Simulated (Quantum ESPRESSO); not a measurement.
# MgS (Niningerite) (Fm-3m) in Quantum ESPRESSO: notebook

The runs below take MgS (Niningerite) through phonons, single point, with PBEsol, PBE, PBE0-EpsX, LDA.

All numbers are computed with Quantum ESPRESSO 7.5; they aren't measurements. Logs are shortened: lines on timing, memory, paths and dates and some standing lists are left out, and cuts for length are marked.

## (1) The crystal as given

It takes space group Fm-3m (No. 225, cubic). The conventional cell has a = 5.203 Å, b = 5.203 Å, c = 5.203 Å, α = 90.00°, β = 90.00°, γ = 90.00°. Around S (site symmetry m-3m) lie 6 Mg at 2.60 Å. Around Mg (site symmetry m-3m) lie 6 S at 2.60 Å.

## (2) Phonons, PBEsol

Input file pw.in:

```
&CONTROL
  calculation = 'scf'
  prefix = 'pwscf'
  outdir = './tmp'
  pseudo_dir = './pseudo'
  tprnfor = .true.
  tstress = .true.
  disk_io = 'low'
/
&SYSTEM
  ibrav = 0
  nat = 2
  ntyp = 2
  ecutwfc = 45
  ecutrho = 360
  nbnd = 14
  occupations = 'smearing'
  smearing = 'fd'
  degauss = 0.00367493
/
&ELECTRONS
  conv_thr = 4d-10
  electron_maxstep = 120
  mixing_beta = 0.5
/
ATOMIC_SPECIES
S     32.0600 s_pbesol_v1.4.uspp.F.UPF
Mg    24.3050 mg_pbesol_v1.4.uspp.F.UPF
CELL_PARAMETERS angstrom
   0.0000000000    2.6016500000    2.6016500000
   2.6016500000    0.0000000000    2.6016500000
   2.6016500000    2.6016500000    0.0000000000
ATOMIC_POSITIONS crystal
S      0.5000000000    0.5000000000    0.5000000000
Mg     0.0000000000    0.0000000000    0.0000000000
K_POINTS automatic
6 6 6 1 1 1
```

Input file relax.in:

```
&CONTROL
  calculation = 'vc-relax'
  prefix = 'pwscf'
  outdir = './tmp'
  pseudo_dir = './pseudo'
  tprnfor = .true.
  tstress = .true.
  disk_io = 'low'
  nstep = 40
  forc_conv_thr = 0.0001
  etot_conv_thr = 1d-06
/
&SYSTEM
  ibrav = 0
  nat = 2
  ntyp = 2
  ecutwfc = 45
  ecutrho = 360
  nbnd = 14
  occupations = 'smearing'
  smearing = 'fd'
  degauss = 0.00367493
/
&ELECTRONS
  conv_thr = 4d-10
  electron_maxstep = 120
  mixing_beta = 0.5
/
&IONS
  ion_dynamics = 'bfgs'
/
&CELL
  cell_dynamics = 'bfgs'
  press = 0
  press_conv_thr = 0.2
/
ATOMIC_SPECIES
S     32.0600 s_pbesol_v1.4.uspp.F.UPF
Mg    24.3050 mg_pbesol_v1.4.uspp.F.UPF
CELL_PARAMETERS angstrom
   0.0000000000    2.6016500000    2.6016500000
   2.6016500000    0.0000000000    2.6016500000
   2.6016500000    2.6016500000    0.0000000000
ATOMIC_POSITIONS crystal
S      0.5000000000    0.5000000000    0.5000000000
Mg     0.0000000000    0.0000000000    0.0000000000
K_POINTS automatic
6 6 6 1 1 1
```

Input file scf2.in:

```
&CONTROL
  calculation = 'scf'
  prefix = 'pwscf'
  outdir = './tmp'
  pseudo_dir = './pseudo'
  tprnfor = .true.
  tstress = .true.
  disk_io = 'low'
/
&SYSTEM
  ibrav = 0
  nat = 2
  ntyp = 2
  ecutwfc = 45
  ecutrho = 360
  nbnd = 14
  occupations = 'fixed'
/
&ELECTRONS
  conv_thr = 1d-13
  electron_maxstep = 120
  mixing_beta = 0.5
  startingpot = 'file'
  startingwfc = 'file'
/
ATOMIC_SPECIES
S     32.0600 s_pbesol_v1.4.uspp.F.UPF
Mg    24.3050 mg_pbesol_v1.4.uspp.F.UPF
CELL_PARAMETERS angstrom
   0.0000000000    2.5895992838    2.5895992838
   2.5895992838    0.0000000000    2.5895992838
   2.5895992838    2.5895992838    0.0000000000
ATOMIC_POSITIONS crystal
S      0.5000000000    0.5000000000    0.5000000000
Mg     0.0000000000    0.0000000000    0.0000000000
K_POINTS automatic
6 6 6 1 1 1
```

Input file ph.in:

```
phonons of MgS
&INPUTPH
  prefix = 'pwscf'
  outdir = './tmp'
  tr2_ph = 1d-16
  fildyn = 'dyn'
  niter_ph = 60
  alpha_mix(1) = 0.7
  epsil = .true.
/
0.0000000000 0.0000000000 0.0000000000
```

Input file dynmat.in:

```
&INPUT
  fildyn = 'dyn'
  asr = 'crystal'
  lperm = .true.
  filout = 'dynmat.disp'
  fileig = 'dynmat.eig'
/
```

Input file dynmat_lo.in:

```
&INPUT
  fildyn = 'dyn'
  asr = 'crystal'
  filout = 'dynmat_lo.disp'
  fileig = 'dynmat_lo.eig'
  q(1) = 0
  q(2) = 0
  q(3) = 1
/
```

Potentials or basis: GBRV 1.5 PBEsol.

Launch:

```console
$ OMP_NUM_THREADS=1 pw.x -in pw.in > pw.out
$ OMP_NUM_THREADS=1 pw.x -in relax.in > relax.out
$ OMP_NUM_THREADS=1 pw.x -in scf2.in > scf2.out
$ OMP_NUM_THREADS=1 ph.x -in ph.in > ph.out
$ OMP_NUM_THREADS=1 dynmat.x -in dynmat.in > dynmat.out
$ OMP_NUM_THREADS=1 dynmat.x -in dynmat_lo.in > dynmat_lo.out
```

pw.out:

```text
This program is part of the open-source Quantum ESPRESSO suite
     for quantum simulation of materials; please cite
         "P. Giannozzi et al., J. Phys.:Condens. Matter 21 395502 (2009);
         "P. Giannozzi et al., J. Phys.:Condens. Matter 29 465901 (2017);
         "P. Giannozzi et al., J. Chem. Phys. 152 154105 (2020);
     in publications or presentations arising from this work. More details at

     Message from routine setup:
     using ibrav=0 with symmetry is DISCOURAGED, use correct ibrav instead

     G-vector sticks info
     --------------------
     sticks:   dense  smooth     PW     G-vecs:    dense   smooth      PW
     Sum        1189     595    199                27317     9721    1807

     Using Slab Decomposition

     bravais-lattice index     =            0
     lattice parameter (alat)  =       6.9528  a.u.
     unit-cell volume          =     237.6694 (a.u.)^3
     number of atoms/cell      =            2
     number of atomic types    =            2
     number of electrons       =        16.00
     number of Kohn-Sham states=           14
     kinetic-energy cutoff     =      45.0000  Ry
     charge density cutoff     =     360.0000  Ry
     scf convergence threshold =      4.0E-10
     mixing beta               =       0.5000
     number of iterations used =            8  plain     mixing
     Exchange-correlation= SLA  PW   PSX  PSC
                           (   1   4  10   8   0   0   0)

     celldm(1)=   6.952848  celldm(2)=   0.000000  celldm(3)=   0.000000
     celldm(4)=   0.000000  celldm(5)=   0.000000  celldm(6)=   0.000000

     crystal axes: (cart. coord. in units of alat)
               a(1) = (   0.000000   0.707107   0.707107 )
               a(2) = (   0.707107   0.000000   0.707107 )
               a(3) = (   0.707107   0.707107   0.000000 )

     reciprocal axes: (cart. coord. in units 2 pi/alat)
               b(1) = ( -0.707107  0.707107  0.707107 )
               b(2) = (  0.707107 -0.707107  0.707107 )
               b(3) = (  0.707107  0.707107 -0.707107 )

     PseudoPot. # 1 for S  read from file:
     s_pbesol_v1.4.uspp.F.UPF
     Pseudo is Ultrasoft + core correction, Zval =  6.0
     Generated by new atomic code, or converted to UPF format
     Using radial grid of  907 points,  6 beta functions with:
                l(1) =   0
                l(2) =   0
                l(3) =   1
                l(4) =   1
                l(5) =   2
                l(6) =   2
     Q(r) pseudized with  8 coefficients,  rinner =    1.300   1.300   1.300
                                                       1.300   1.300

     PseudoPot. # 2 for Mg read from file:
     mg_pbesol_v1.4.uspp.F.UPF
     Pseudo is Ultrasoft, Zval = 10.0
     Generated by new atomic code, or converted to UPF format
     Using radial grid of  821 points,  7 beta functions with:
                l(1) =   0
                l(2) =   0
                l(3) =   0
                l(4) =   1
                l(5) =   1
                l(6) =   2
                l(7) =   2
     Q(r) pseudized with  8 coefficients,  rinner =    1.200   1.200   1.200
                                                       1.200   1.200

     atomic species   valence    mass     pseudopotential
     S                 6.00    32.06000     S ( 1.00)
     Mg               10.00    24.30500     Mg( 1.00)

     48 Sym. Ops., with inversion, found

   Cartesian axes

     site n.     atom                  positions (alat units)
         1        S      tau(   1) = (   0.7071068   0.7071068   0.7071068  )
         2        Mg     tau(   2) = (   0.0000000   0.0000000   0.0000000  )

     number of k points=    28  Fermi-Dirac smearing, width (Ry)=  0.0037
                       cart. coord. in units 2pi/alat
        k(    1) = (   0.0589256   0.0589256   0.0589256), wk =   0.0185185
        k(    2) = (   0.1767767   0.1767767  -0.0589256), wk =   0.0555556
        k(    3) = (   0.2946278   0.2946278  -0.1767767), wk =   0.0555556
        k(    4) = (  -0.2946278  -0.2946278   0.4124790), wk =   0.0555556
        k(    5) = (  -0.1767767  -0.1767767   0.2946278), wk =   0.0555556
        k(    6) = (  -0.0589256  -0.0589256   0.1767767), wk =   0.0555556
[... 20 lines left out ...]
        k(   27) = (   0.2946278   0.2946278   0.2946278), wk =   0.0185185
        k(   28) = (  -0.2946278  -0.2946278   0.8838835), wk =   0.0555556

     Dense  grid:    27317 G-vectors     FFT dimensions: (  45,  45,  45)

     Smooth grid:     9721 G-vectors     FFT dimensions: (  30,  30,  30)

     Initial potential from superposition of free atoms

     starting charge      15.6997, renormalised to      16.0000
     Starting wfcs are    9 randomized atomic wfcs +    5 random wfcs

     Self-consistent Calculation

     iteration #  1     ecut=    45.00 Ry     beta= 0.50
     Davidson diagonalization with overlap
     ethr =  1.00E-02,  avg # of iterations =  7.6

     Threshold (ethr) on eigenvalues was too large:
     Diagonalizing with lowered threshold

     Davidson diagonalization with overlap
     ethr =  9.76E-04,  avg # of iterations =  1.0

     total energy              =    -149.32242337 Ry
     estimated scf accuracy    <       0.15534483 Ry

     iteration #  2     ecut=    45.00 Ry     beta= 0.50
     Davidson diagonalization with overlap
     ethr =  9.71E-04,  avg # of iterations =  2.0

     total energy              =    -149.34598256 Ry
     estimated scf accuracy    <       0.00797474 Ry

     iteration #  3     ecut=    45.00 Ry     beta= 0.50
     Davidson diagonalization with overlap
     ethr =  4.98E-05,  avg # of iterations =  4.1

     total energy              =    -149.34605634 Ry
     estimated scf accuracy    <       0.00126960 Ry
[... 19 lines left out ...]
     total energy              =    -149.34614218 Ry
     estimated scf accuracy    <       0.00000008 Ry

     iteration #  7     ecut=    45.00 Ry     beta= 0.50
     Davidson diagonalization with overlap
     ethr =  4.98E-10,  avg # of iterations =  2.0

     total energy              =    -149.34614219 Ry
     estimated scf accuracy    <          7.8E-09 Ry

     iteration #  8     ecut=    45.00 Ry     beta= 0.50
     Davidson diagonalization with overlap
     ethr =  4.90E-11,  avg # of iterations =  2.3

     End of self-consistent calculation

          k = 0.0589 0.0589 0.0589 (  1239 PWs)   bands (ev):

   -68.1828 -35.1394 -35.1390 -35.1390  -6.4299   5.6390   6.1321   6.1321
    10.2167  13.7890  14.1309  14.1309  16.0211  16.0211

          k = 0.1768 0.1768-0.0589 (  1224 PWs)   bands (ev):

   -68.1826 -35.1413 -35.1396 -35.1391  -6.0847   4.0527   5.5627   6.0456
    11.3283  13.4563  14.1876  14.2425  15.0718  16.7402

          k = 0.2946 0.2946-0.1768 (  1212 PWs)   bands (ev):

   -68.1825 -35.1443 -35.1401 -35.1396  -5.4322   2.0617   5.2271   5.7150
    11.1393  13.0552  13.3285  15.4910  17.2856  18.0459

          k =-0.2946-0.2946 0.4125 (  1204 PWs)   bands (ev):

   -68.1824 -35.1454 -35.1401 -35.1399  -5.1490   1.4024   5.2571   5.4868
    10.9502  12.6004  13.2428  16.4492  17.9167  19.8753

          k =-0.1768-0.1768 0.2946 (  1218 PWs)   bands (ev):

   -68.1825 -35.1434 -35.1398 -35.1396  -5.6520   2.6431   5.5444   5.5863
    11.2148  13.0633  13.9594  14.4879  16.9154  17.9330

          k =-0.0589-0.0589 0.1768 (  1217 PWs)   bands (ev):

   -68.1827 -35.1402 -35.1393 -35.1392  -6.2519   4.8094   5.8541   5.9327
    11.0209  13.1656  14.3079  14.5945  15.0284  16.4330

          k = 0.2946 0.0589 0.0589 (  1222 PWs)   bands (ev):

   -68.1826 -35.1416 -35.1399 -35.1398  -5.9232   3.8697   5.4349   5.4390
    11.5935  12.3173  13.6047  15.3250  15.9035  17.2382

          k = 0.4125 0.1768-0.0589 (  1215 PWs)   bands (ev):

   -68.1825 -35.1434 -35.1409 -35.1402  -5.3962   2.6838   4.5490   5.1836
    11.2798  12.3973  13.6459  15.4314  17.1985  19.6559

          k =-0.1768-0.4125 0.5303 (  1208 PWs)   bands (ev):

   -68.1824 -35.1446 -35.1415 -35.1404  -4.9770   1.8569   3.9923   5.0189
    11.2638  12.5847  14.4628  15.3451  18.3851  19.6003

          k =-0.0589-0.2946 0.4125 (  1210 PWs)   bands (ev):

   -68.1824 -35.1439 -35.1415 -35.1400  -5.2157   2.3169   4.0036   5.3537
    11.9921  12.5265  13.8771  14.8407  17.1432  20.2839

          k = 0.0589-0.1768 0.2946 (  1218 PWs)   bands (ev):

   -68.1826 -35.1424 -35.1402 -35.1395  -5.7789   3.2800   5.0721   5.7429
    11.8375  13.0877  13.2102  14.6209  15.8713  18.1247

          k = 0.5303 0.0589 0.0589 (  1218 PWs)   bands (ev):

   -68.1824 -35.1441 -35.1412 -35.1410  -5.0931   2.3900   4.4678   4.7046
     9.7246  11.0053  16.1511  17.0483  18.4035  19.3676

          k =-0.0589-0.5303 0.6482 (  1204 PWs)   bands (ev):

   -68.1823 -35.1443 -35.1421 -35.1413  -4.8082   2.2217   3.6680   4.3959
     9.9344  11.7406  15.8322  16.7648  19.0756  20.9315

          k = 0.0589-0.4125 0.5303 (  1199 PWs)   bands (ev):

   -68.1824 -35.1438 -35.1427 -35.1406  -4.8656   2.3100   3.1410   4.8219
    10.8843  13.4099  14.8257  15.0855  18.1104  19.0632

          k = 0.1768-0.2946 0.4125 (  1210 PWs)   bands (ev):

   -68.1824 -35.1448 -35.1406 -35.1400  -5.1828   1.7698   4.7282   5.3982
    11.5426  12.2493  13.7805  15.5677  18.0509  19.1335

          k =-0.6482 0.0589 0.0589 (  1205 PWs)   bands (ev):

   -68.1823 -35.1447 -35.1416 -35.1413  -4.8299   2.0355   4.2251   4.5365
     9.1837  10.7342  17.4664  17.7337  19.1544  20.3040

          k =-0.5303 0.1768-0.0589 (  1213 PWs)   bands (ev):

   -68.1824 -35.1441 -35.1416 -35.1409  -5.0335   2.3370   4.0472   4.6666
    10.4086  11.9693  14.7149  16.3913  18.4347  20.8545

          k =-0.4125 0.0589 0.0589 (  1225 PWs)   bands (ev):

   -68.1825 -35.1430 -35.1405 -35.1405  -5.5033   3.0293   4.9021   5.0204
    10.7027  11.5403  14.6376  16.1694  17.1567  18.2911

          k = 0.1768 0.1768 0.1768 (  1227 PWs)   bands (ev):

   -68.1826 -35.1423 -35.1394 -35.1394  -5.9302   3.3349   5.8536   5.8536
    11.0055  13.8850  13.8850  14.3737  16.3299  16.3299

          k = 0.2946 0.2946 0.0589 (  1216 PWs)   bands (ev):

   -68.1825 -35.1433 -35.1408 -35.1395  -5.5222   2.6846   4.5344   5.7655
    12.0602  13.0207  13.8198  14.0637  16.0088  19.6833

          k =-0.2946-0.2946 0.6482 (  1203 PWs)   bands (ev):

   -68.1824 -35.1440 -35.1421 -35.1401  -5.0193   2.1661   3.4873   5.2929
    11.1454  13.5907  14.2932  14.9891  17.6422  18.6890
[... 8 lines left out ...]
   -68.1825 -35.1442 -35.1404 -35.1402  -5.3135   2.1961   4.8402   5.2191
    11.1815  12.6507  14.3317  14.3888  18.0084  19.6837

          k =-0.1768-0.4125 0.7660 (  1209 PWs)   bands (ev):

   -68.1824 -35.1440 -35.1421 -35.1407  -4.9439   2.2756   3.5583   4.6737
    11.4356  12.8647  13.7676  15.6846  18.3609  19.6896

          k =-0.0589-0.2946 0.6482 (  1208 PWs)   bands (ev):

   -68.1823 -35.1437 -35.1427 -35.1413  -4.7861   2.5382   3.1608   4.1276
    11.0908  13.1563  14.2234  15.2791  19.2556  20.4089

          k =-0.7660 0.1768 0.1768 (  1208 PWs)   bands (ev):

   -68.1823 -35.1440 -35.1426 -35.1409  -4.8222   2.3223   3.1395   4.8193
    10.0542  12.7747  15.6700  15.8750  18.1842  19.6666

          k = 0.2946 0.2946 0.2946 (  1206 PWs)   bands (ev):

   -68.1825 -35.1452 -35.1397 -35.1397  -5.2887   1.5608   5.6159   5.6159
    10.6403  13.0915  13.0915  16.1416  17.8031  19.0425

          k =-0.2946-0.2946 0.8839 (  1207 PWs)   bands (ev):

   -68.1824 -35.1450 -35.1410 -35.1401  -5.0575   1.6399   4.3933   5.3657
    11.3430  12.5316  13.7267  16.0553  18.7045  18.8468

     the Fermi energy is     7.3511 ev

!    total energy              =    -149.34614219 Ry
     estimated scf accuracy    <          4.0E-11 Ry
     smearing contrib. (-TS)   =      -0.00000000 Ry
     internal energy E=F+TS    =    -149.34614219 Ry

     The total energy is F=E-TS. E is the sum of the following terms:
     one-electron contribution =     -98.58176588 Ry
     hartree contribution      =      51.05611625 Ry
     xc contribution           =     -25.10701604 Ry
     ewald contribution        =     -76.71347653 Ry

     convergence has been achieved in   8 iterations

     Forces acting on atoms (cartesian axes, Ry/au):

     atom    1 type  1   force =     0.00000000    0.00000000   -0.00000000
     atom    2 type  2   force =    -0.00000000    0.00000000    0.00000000

     Total force =     0.000000     Total SCF correction =     0.000000

     Computing stress (Cartesian axis) and pressure

          total   stress  (Ry/bohr**3)                   (kbar)     P=      -10.60
  -0.00007208  -0.00000000  -0.00000000          -10.60       -0.00       -0.00
  -0.00000000  -0.00007208  -0.00000000           -0.00      -10.60       -0.00
  -0.00000000  -0.00000000  -0.00007208           -0.00       -0.00      -10.60

=------------------------------------------------------------------------------=
   JOB DONE.
=------------------------------------------------------------------------------=
```

Run time: 3.1 min. Hardware: 1 thread of Arm Neoverse V2, shared host; peak memory 0.14 GiB.

Results:

- Free energy: -2031.9592 eV
- Relaxed volume: 17.37 Å³/atom
- Relaxed cell: a = 3.662 Å, b = 3.662 Å, c = 3.662 Å, α = 60.00°, β = 60.00°, γ = 60.00°
- Space group after relaxing (to 0.05 Å): Fm-3m (No. 225)
- Pressure after relaxing: 0.0 GPa
- Electronic dielectric tensor (diagonal): 5.54
- Born charges (mean of the diagonal): S -2.31; Mg +2.31 e
- Highest phonon frequency at Γ, LO-TO splitting left out: 243 cm⁻¹
- Static dielectric tensor (diagonal): 14.83

The path:
| step | energy change (eV) | largest force (eV/Å) | pressure (GPa) | volume (Å³) |
| --- | --- | --- | --- | --- |
| 1 | 0.0000 | 0.0000 | -1.06 | 35.22 |
| 2 | -0.0010 | 0.0000 | -0.66 | 35.03 |
| 3 | -0.0016 | 0.0000 | -0.03 | 34.75 |
| 4 | -0.0016 | 0.0000 | 0.00 | 34.73 |

Final structure:
```cif
data_structure
_symmetry_space_group_name_H-M 'P 1'
_symmetry_Int_Tables_number 1
_cell_length_a 3.6622
_cell_length_b 3.6622
_cell_length_c 3.6622
_cell_angle_alpha 60.000
_cell_angle_beta 60.000
_cell_angle_gamma 60.000
_cell_volume 34.73
loop_
_atom_site_label
_atom_site_type_symbol
_atom_site_fract_x
_atom_site_fract_y
_atom_site_fract_z
_atom_site_occupancy
S1 S 0.50000 0.50000 0.50000 1
Mg1 Mg 0.00000 0.00000 0.00000 1
```

Phonon frequencies in cm⁻¹ (negative: imaginary):
```
              q point              frequencies
(0.000, 0.000, 0.000)  -15 -15 -15 243 243 243
```

Electronic dielectric tensor:
```
5.54 0.00 0.00
0.00 5.54 0.00
0.00 0.00 5.54
```

Born effective charge tensors (e):
atom 1, S
```
-2.31  0.00  0.00
 0.00 -2.31  0.00
 0.00  0.00 -2.31
```
atom 2, Mg
```
2.31 0.00 0.00
0.00 2.31 0.00
0.00 0.00 2.31
```

Optical modes at Γ, degenerate ones joined, polar ones without the macroscopic field:
```csv
cm⁻¹,components,symmetry,active in,"IR intensity, summed ((D/Å)²/amu)"
243,3,T1u,IR,26.77
```

Zone-centre frequencies without and with the macroscopic field along z (cm⁻¹):
|  | optical modes in rising order |
| --- | --- |
| without | 243 243 243 |
| with the field | 243 243 397 |

Static dielectric tensor, electrons and zone-centre modes:
```
14.83  0.00  0.00
 0.00 14.83  0.00
 0.00  0.00 14.83
```

(Continued in part 2 of 3.)
